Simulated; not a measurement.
Run this with the DFT code, driven from Python and show what comes out.

`scgeau.vasp`
```text
ScGeAu
1.0
   4.30820000    0.00000000    0.00000000
  -2.15410000    3.73101064    0.00000000
   0.00000000    0.00000000    6.84580000
Sc Ge Au
2 2 2
Direct
   0.00000000    0.00000000    0.00120000
   0.00000000    0.00000000    0.50120000
   0.33333333    0.66666667    0.29800000
   0.66666667    0.33333333    0.79800000
   0.33333333    0.66666667    0.70000000
   0.66666667    0.33333333    0.20000000
```

`scgeau_scf.py`
```python
import dft as az
from ase.io import read
import numpy as np


def main() -> None:
    atoms = read("scgeau.vasp", format="vasp")
    system = az.Crystal.from_ase(atoms)

    calculation = (
        system.calculation()
        .scf(tolerance=1e-07)
        .occupations("fermi_dirac", width=0.1)
        .basis(550)
        .functional("pbe")
        .kpoints(6, 6, 3)
        .compute(band_table=True, potential=True)
    )
    def show(event):
        row = event["data"]
        if event["event"] == "scf_iter" and row.get("free_energy_ev") is not None:
            print(f"  iteration {row['iter']:3d}  F = {row['free_energy_ev']:.6f} eV  residual {row['dr2_ev']:.2e}")


    res = calculation.session().plan().execute(on_event=show)
    summary = res.report

    for key in ("converged", "n_iterations", "n_electrons", "n_kpoints", "n_pw", "n_symmetry_ops", "free_energy_ev", "fermi_energy_ev"):
        print(f"{key:18s} {summary[key]}")

    edges = summary.get("band_edges_ev")
    if edges:
        print(f"band edges on the mesh: {edges[0]:.3f} and {edges[1]:.3f} eV, gap {edges[1] - edges[0]:.3f} eV")
    else:
        print("no band edges reported; Fermi level", round(summary["fermi_energy_ev"], 3), "eV")

    v = res.potential()
    line = v.v_es_ev.mean(axis=(0, 1))
    print("planar mean of the electrostatic potential along the third grid axis (eV):")
    print(np.round(line[:: max(len(line) // 12, 1)], 3))


if __name__ == "__main__":
    main()
```

Running `python scgeau_scf.py` prints:
```text
  iteration   6  F = -39164.609713 eV  residual 7.58e-08
converged          True
n_iterations       6
n_electrons        88.0
n_kpoints          14
n_pw               3249
n_symmetry_ops     12
free_energy_ev     -39164.6097125453
fermi_energy_ev    15.188217039151382
no band edges reported; Fermi level 15.188 eV
planar mean of the electrostatic potential along the third grid axis (eV):
[7.646 9.101 6.76  3.531 5.384 9.564 9.262 7.781 8.909 5.911 3.316 6.757
 9.937 8.512]
```

Caveats:
- Total energies depend on the potentials; only differences at equal settings carry meaning. A total without «per atom» is that of the cell as typed.
- For a metal this k-point mesh is coarse: on a finer one energies can move by several to tens of meV an atom and pressures by half a GPa or more, differences at one mesh by less.
- An absolute Fermi energy rests on an arbitrary zero of the periodic potential and has no direct meaning.
- The starting cell is as deposited in a crystallographic database; the results hold for this polymorph, which needn't be the stable one.
- Gaps and levels are Kohn-Sham values on a finite set of k-points, without spin-orbit coupling.
- Cost: about 14 core-seconds.

(Lines on the test bed's own set-up are left out of the output.)
